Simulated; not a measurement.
TiB2:

```
Ti B
1.0
     3.02920    0.00000    0.00000
    -1.51460    2.62336    0.00000
     0.00000    0.00000    3.22840
Ti B
1 2
Direct
  0.00000 0.00000 0.00000
  0.66667 0.33333 0.50000
  0.33333 0.66667 0.50000
```

Base run:

```yaml
Program: an electronic-structure code
Functional: PBE
Potentials_or_basis: all-electron LAPW, scalar-relativistic
Cutoff: 281 eV (chosen from the basis error)
Basis_error_allowed: 0.002 eV/atom
k_mesh: 10 × 10 × 8
Occupations: fermi-dirac, width 0.05 eV
Spin: no spin polarisation
```

Its results: pressure 0.3 GPa.

Question: The run is repeated on the same cell with these changes: functional from PBE to r2SCAN. What comes out?

Answer: Pressure -1.2 GPa.

Cost: of two timed runs behind this (inputs of 3 atoms), the shorter needed 5.2 s of wall time and the longer 5.6 s, on 2 threads of Arm Neoverse V1 or Arm Neoverse V2. The hosts were shared, and the program was a development build.
